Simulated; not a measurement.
Theory: DFT PBE, scalar-relativistic, plane waves, PAW. All cells share a 420 eV cutoff and Γ-centred k meshes spaced at most about 0.3 Å⁻¹ (about 0.25 or finer for metals, 2π included). No spin polarisation.

Each guess is relaxed in cell and atoms at zero pressure, on a coarse mesh first where it starts far from rest and then on a converged one. The steps can't lower the symmetry of the start, but it can rise. Energies are static (0 K, no zero-point motion).

This guess for B₅W₂ isn't its lowest structure:

```xyz
7
Lattice="0.0000 3.3855 3.3855 3.3855 0.0000 3.3855 3.3855 3.3855 0.0000" Properties=species:S:1:pos:R:3 pbc="T T T"
B     3.3855    3.3855    3.3855
B     0.6354    0.6354    0.6354
B     2.7502    2.7502    0.6354
B     2.7502    0.6354    2.7502
B     0.6354    2.7502    2.7502
W     1.6928    1.6928    1.6928
W     5.0783    5.0783    5.0783
```

Question: What does it relax into?

Answer: F-43m at 11.1 Å³/atom → F-43m at 11.6 Å³/atom. Conventional cell: a = 6.874 Å. Around B on a site of symmetry -43m lie 12 B at 2.97 Å and 8 W at 2.98 Å; B on a site of symmetry 3m is surrounded by 3 B at 1.66 Å, 1 W at 1.96 Å, 3 W at 2.81 Å and 3 B at 2.97 Å; around W on its first site lie 4 B at 1.96 Å and 4 B at 2.98 Å; W on its second site is surrounded by 12 B at 2.81 Å and 4 B at 2.98 Å.

```
B W
1.0
     0.00000    3.43708    3.43708
     3.43708    0.00000    3.43708
     3.43708    3.43708    0.00000
B W
5 2
Direct
  0.50000 0.50000 0.50000
  0.74310 0.08563 0.08563
  0.08563 0.74310 0.08563
  0.08563 0.08563 0.74310
  0.08563 0.08563 0.08563
  0.25000 0.25000 0.25000
  0.75000 0.75000 0.75000
```

Question: Compare it with the lowest B₅W₂ structure at this level.

Answer: It lies 1.18 eV/atom above the lowest of the 4 forms computed, a structure that the Crystallography Open Database (COD) lists. Space group R-3m (No. 166), trigonal, a = 3.096 Å, c = 21.394 Å. B on a site of symmetry 3m is surrounded by 3 B at 1.83 Å, 3 B at 1.96 Å and 4 W at 2.32–2.35 Å; B on a second site of symmetry 3m is surrounded by 3 B at 1.79 Å and 6 W at 2.39–2.46 Å; B on a site of symmetry -3m is surrounded by 6 B at 1.83 Å and 6 W at 2.63 Å; W has 10 B at 2.32–2.46 Å and 3 B at 2.63 Å. That form has 8.5 Å³/atom and no gap on its mesh, nor has the guess's end. Counting B atoms around W (those within 1.25 times the shortest such distance or 1.15 times the sum of covalent radii; a slash parts the counts of unlike sites), the guess's end has W 4/16 and the lowest form has W 13. The guess's end holds B–B units of three or more atoms (shortest 1.66 Å); the lowest form holds B–B nets (shortest 1.79 Å).

These runs have no spin–orbit coupling, which can matter for W.

Some candidate types were left out of the draw beforehand, so a known form may be missing.
